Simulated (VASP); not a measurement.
Input of a VASP 6.6.1 run:

INCAR

```
PREC = Accurate
ENCUT = 520
EDIFF = 1E-7
ISMEAR = -1
SIGMA = 0.05
LREAL = F
LASPH = T
NELM = 120
ALGO = Normal
ISIF = 2
LWAVE = F
LCHARG = F
ISPIN = 2
MAGMOM = 0 2 0 0 0
LORBIT = 11
LMAXMIX = 4
GGA = PE
NBANDS = 34
```

File KPOINTS:

```
Automatic mesh
0
Gamma
  7 7 7
```

The input POSCAR:

```
VPbO3
1.0
    3.9325720000      0.0000000000      0.0000000000
    0.0000000000      3.9325720000      0.0000000000
    0.0000000000      0.0000000000      3.9325720000
Pb V O
1 1 3
Direct
    0.0049710000      0.0038490000      0.0059430000
    0.4863510000      0.4998170000      0.5129280000
    0.4931810000      0.0020870000      0.5069660000
    0.4999430000      0.5032640000     -0.0058070000
    0.0031840000      0.4950750000      0.5083510000
```

Potentials or basis: VASP PAW PBE potentials, release 64 (Pb_d, V_sv, O).

Launch:

```console
$ cat potpaw_PBE.64/Pb_d/POTCAR potpaw_PBE.64/V_sv/POTCAR potpaw_PBE.64/O/POTCAR > POTCAR
$ mpirun -np 1 vasp_std > vasp.out
```

(1) Estimate the net moment.

(2) Estimate the largest force.

Answers

(1) 0.00 μB per cell.

(2) 0.480 eV/Å.

Cost: the PBE single point behind this (5 atoms in its input) took 10 min of wall time on one MPI rank of Intel Xeon Platinum 8488C (Sapphire Rapids). The host was shared, so the time is rough.
